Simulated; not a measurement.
MoN2:

```
CELL_PARAMETERS angstrom
5.36471 -1.86900 0.00000
5.36471 1.86900 0.00000
-1.58576 0.00000 3.87321
ATOMIC_POSITIONS crystal
Mo 0.61685 0.61685 0.30784
Mo 0.38315 0.38315 0.69216
N 0.58500 0.58500 0.84491
N 0.41501 0.41501 0.15509
N 0.83340 0.83340 0.55653
N 0.16659 0.16659 0.44347
```

The cell comes from a database or a generator and needn't be the stable form of this composition.

```yaml
Program: an electronic-structure code
Task: relaxation of cell and atoms
Functional: revPBE
Potentials_or_basis: built-in PAW
Cutoff: "420 eV (not typed: the program's choice for these potentials)"
k_mesh: 8 × 8 × 7
Occupations: fermi-dirac, width 0.05 eV
Spin: no spin polarisation
```

At the start: volume 12.95 Å³/atom.

Question: How do energy, volume and symmetry change on relaxing?

Answer: It ends after 12 steps and the volume is 13.03 Å³/atom (+0.6 %); space group C2/m (No. 12, to 0.05 Å).

The path:
| step | energy change (eV) | largest force (eV/Å) | volume (Å³) |
| --- | --- | --- | --- |
| 1 | 0.0000 | 0.3859 | 77.67 |
| 2 | -0.0198 | 0.1879 | 78.02 |
| 3 | -0.0375 | 0.1426 | 78.55 |
| 4 | -0.0426 | 0.1586 | 78.70 |
| 5 | -0.0448 | 0.1120 | 78.60 |
| 6 | -0.0469 | 0.0583 | 78.33 |
| 7 | -0.0469 | 0.0744 | 78.38 |
| 8 | -0.0479 | 0.0230 | 78.24 |
| 9 | -0.0481 | 0.0047 | 78.21 |
| 10 | -0.0502 | 0.0048 | 78.21 |
| 11 | -0.0503 | 0.0044 | 78.16 |
| 12 | -0.0502 | 0.0044 | 78.16 |

Final structure:
```xyz
6
Lattice="5.3304 -1.8857 0.0512 5.3304 1.8857 0.0512 -1.5387 0.0000 3.8733" Properties=species:S:1:pos:R:3 pbc="T T T"
Mo    6.1374    0.0000    1.2250
Mo    2.9847    0.0000    2.7506
N     4.9159    0.0000    3.2984
N     4.2062    0.0000    0.6772
N     7.9143    0.0000    2.3951
N     1.2078    0.0000    1.5805
```

Caveat: the plane-wave basis is chosen anew once the cell has moved, so the energies of steps on either side of that aren't comparable; the pressure holds a Pulay correction of +0.4 GPa for the finite cutoff; the PAW data sets come from PBE, with cores solved anew for the run's functional, which leaves a small shift of forces and pressure.

Cost: the revPBE cell relaxation behind this (6 atoms in its input) took 48 s of wall time on 2 threads of AMD EPYC 9R45 (Zen 5), with a peak memory of 0.57 GiB. The command was `dft run input.yaml --threads 2 --pin off --max-ram 5632MiB --backend cpu --events-out ev --progress --plain --runs-dir out`. The host was shared, so the time is rough. The program was a development build.
